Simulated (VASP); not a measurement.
# GeS, band structure: which settings are enough?

GeS, Pnma (no. 62), 8 atoms in the cell. TB-mBJ; PAW potentials Ge_d, S (PBE set). VASP 6.6.1.

Wanted: band energies at the path's corners within 0.02 eV; smallest gap over path and mesh within 0.01 eV.

What the run is for: bands; Accuracy asked: standard; Route: KPOINTS_OPT.

Band energies at the path's corners: counted from the valence top.

POSCAR:
```
GeS
1.0
   10.4810000000      0.0000000000      0.0000000000
    0.0000000000      3.6460000000      0.0000000000
    0.0000000000      0.0000000000      4.2990000000
Ge S
4 4
Direct
    0.8779000000      0.7500000000      0.8723000000
    0.6221000000      0.2500000000      0.3723000000
    0.3779000000      0.7500000000      0.6277000000
    0.1221000000      0.2500000000      0.1277000000
    0.1505000000      0.7500000000      0.4977000000
    0.3495000000      0.2500000000      0.9977000000
    0.6505000000      0.7500000000      0.0023000000
    0.8495000000      0.2500000000      0.5023000000
```

The series start from Plane-wave cutoff (eV): 360; k-point mesh: 2 × 5 × 4; k points a path segment: 12; Electronic threshold (eV): 1e-6; Precision mode (PREC): Accurate; Bands in all (NBANDS): 58; Aspherical gradient terms in the spheres (LASPH): yes. Each series keeps the choices made before it, and each single choice may use up half of a tolerance. Times cover all steps of a run.

## Plane-wave cutoff (eV)

| Plane-wave cutoff (eV) | Band energies at the path's corners, largest deviation (eV) | Smallest gap over path and mesh (eV) | Time (s) |
|---|---|---|---|
| 250 | 0.003 | 1.564 | 62 |
| 310 | 0.007 | 1.562 | 92 |
| 360 | 0.007 | 1.561 | 125 |
| 400 | 0.004 | 1.562 | 120 |
| 500 (reference) | 0.000 | 1.564 | 196 |

## k-point mesh

| k-point mesh | Band energies at the path's corners, largest deviation (eV) | Smallest gap over path and mesh (eV) | Time (s) |
|---|---|---|---|
| 1 × 2 × 2 | 0.048 | 1.536 | 45 |
| 1 × 3 × 2 | 0.023 | 1.575 | 51 |
| 1 × 3 × 3 | 0.018 | 1.572 | 45 |
| 2 × 4 × 4 | 0.003 | 1.563 | 63 |
| 2 × 5 × 4 | 0.002 | 1.564 | 62 |
| 2 × 6 × 5 | 0.002 | 1.564 | 62 |
| 3 × 8 × 7 (reference) | 0.000 | 1.562 | 76 |

## Electronic threshold (eV)

| Electronic threshold (eV) | Band energies at the path's corners, largest deviation (eV) | Smallest gap over path and mesh (eV) | Time (s) |
|---|---|---|---|
| 0.001 | 0.001 | 1.562 | 43 |
| 0.0001 | 0.000 | 1.563 | 44 |
| 1e-5 | 0.000 | 1.563 | 54 |
| 1e-6 | 0.000 | 1.563 | 63 |
| 1e-7 (reference) | 0.000 | 1.563 | 70 |

## Precision mode (PREC)

| Precision mode (PREC) | Band energies at the path's corners, largest deviation (eV) | Smallest gap over path and mesh (eV) | Time (s) |
|---|---|---|---|
| SingleN | 0.126 | 1.685 | 30 |
| Normal | 0.036 | 1.581 | 30 |
| Accurate (reference) | 0.000 | 1.562 | 43 |

## Bands in all (NBANDS)

| Bands in all (NBANDS) | Band energies at the path's corners, largest deviation (eV) | Smallest gap over path and mesh (eV) | Time (s) |
|---|---|---|---|
| 42 | 0.132 | 1.561 | 33 |
| 43 | 0.039 | 1.563 | 36 |
| 44 | 0.005 | 1.564 | 37 |
| 46 | 0.001 | 1.563 | 39 |
| 58 | 0.001 | 1.562 | 43 |
| 68 (reference) | 0.000 | 1.563 | 49 |

## Aspherical gradient terms in the spheres (LASPH)

| Aspherical gradient terms in the spheres (LASPH) | Band energies at the path's corners, largest deviation (eV) | Smallest gap over path and mesh (eV) | Time (s) |
|---|---|---|---|
| yes | 0.000 | 1.564 | 37 |
| no | 0.046 | 1.526 | 30 |

## Question

The rows run from the loosest to the tightest (no order: aspherical gradient terms in the spheres). For each series: choose the loosest value from which every tighter one stays within half of the tolerance; where there is no order, keep the first row unless others stay within half of the tolerance and take at least 30 % less time, and then take the fastest.

## Answer

- Plane-wave cutoff (eV): 250
- k-point mesh: 2 × 4 × 4
- Electronic threshold (eV): 0.001
- Precision mode (PREC): Accurate, the last of the list; the one before it is off by more than half of the tolerance
- Bands in all (NBANDS): 44
- Aspherical gradient terms in the spheres (LASPH): yes

## All choices together

| Input | Band energies at the path's corners, largest deviation (eV) | Smallest gap over path and mesh (eV) | Time (s) |
|---|---|---|---|
| the program's defaults (naive) | 0.045 | 1.517 | 32 |
| chosen settings | 0.006 | 1.564 | 37 |
| reference settings throughout | 0.000 | 1.563 | 451 |

The tolerance is met.

## The input

INCAR.step1:
```
SYSTEM = GeS
ISMEAR   = 0              ! smearing method
SIGMA    = 0.03           ! smearing width, eV
LWAVE    = .TRUE.         ! write WAVECAR
LCHARG   = .FALSE.        ! write CHGCAR
NBANDS   = 44             ! bands
PREC     = Accurate       ! precision mode
LASPH    = .TRUE.         ! aspherical terms in the spheres
LREAL    = .FALSE.        ! projectors in reciprocal space
ALGO     = Normal         ! electronic algorithm
EDIFF    = 0.001          ! SCF threshold, eV
NELM     = 120            ! most SCF steps
GGA_COMPAT= .FALSE.      
ENCUT    = 250            ! plane-wave cutoff, eV
EFERMI   = MIDGAP       
GGA      = PE             ! functional
KPAR     = 4             
```

INCAR.step2, as INCAR.step1 but for:
```
- LWAVE = .TRUE.
- GGA = PE
+ METAGGA = MBJ
+ LWAVE = .FALSE.
+ LMIXTAU = .TRUE.
+ ISTART = 1
```

KPOINTS:
```
Automatic mesh
0
Gamma
  2 4 4
  0 0 0
```

KPOINTS_OPT:
```
path GXSYGZURTZ,YT,UX,SR
12
line-mode
reciprocal
 0.0000000000  0.0000000000  0.0000000000  G
 0.0000000000  0.5000000000  0.0000000000  X

 0.0000000000  0.5000000000  0.0000000000  X
 0.0000000000  0.5000000000  0.5000000000  S

 0.0000000000  0.5000000000  0.5000000000  S
 0.0000000000  0.0000000000  0.5000000000  Y

 0.0000000000  0.0000000000  0.5000000000  Y
 0.0000000000  0.0000000000  0.0000000000  G

 0.0000000000  0.0000000000  0.0000000000  G
 0.5000000000  0.0000000000  0.0000000000  Z

 0.5000000000  0.0000000000  0.0000000000  Z
 0.5000000000  0.5000000000  0.0000000000  U

 0.5000000000  0.5000000000  0.0000000000  U
 0.5000000000  0.5000000000  0.5000000000  R

 0.5000000000  0.5000000000  0.5000000000  R
 0.5000000000  0.0000000000  0.5000000000  T

 0.5000000000  0.0000000000  0.5000000000  T
 0.5000000000  0.0000000000  0.0000000000  Z

 0.0000000000  0.0000000000  0.5000000000  Y
 0.5000000000  0.0000000000  0.5000000000  T

 0.5000000000  0.5000000000  0.0000000000  U
 0.0000000000  0.5000000000  0.0000000000  X

 0.0000000000  0.5000000000  0.5000000000  S
 0.5000000000  0.5000000000  0.5000000000  R
```

Commands (each step's output is kept before the next begins):
```
cat potpaw_PBE.64/Ge_d/POTCAR potpaw_PBE.64/S/POTCAR > POTCAR
cp INCAR.step1 INCAR
mpirun -np 4 vasp_std > vasp.out
cp INCAR.step2 INCAR
mpirun -np 4 vasp_std > vasp.out
```

The chosen input took VASP 6.6.1 37 s on 4 cores (Intel Xeon 6975P-C (Granite Rapids)), a shared host.

## An input that fails: mixing far too strong

The electronic loop stops at its limit of 85 steps.

Changes against the starting input:
```
- NELM = 120
+ NELM = 85
+ IMIX = 1
+ AMIX = 1.5
+ BMIX = 0.0001
```
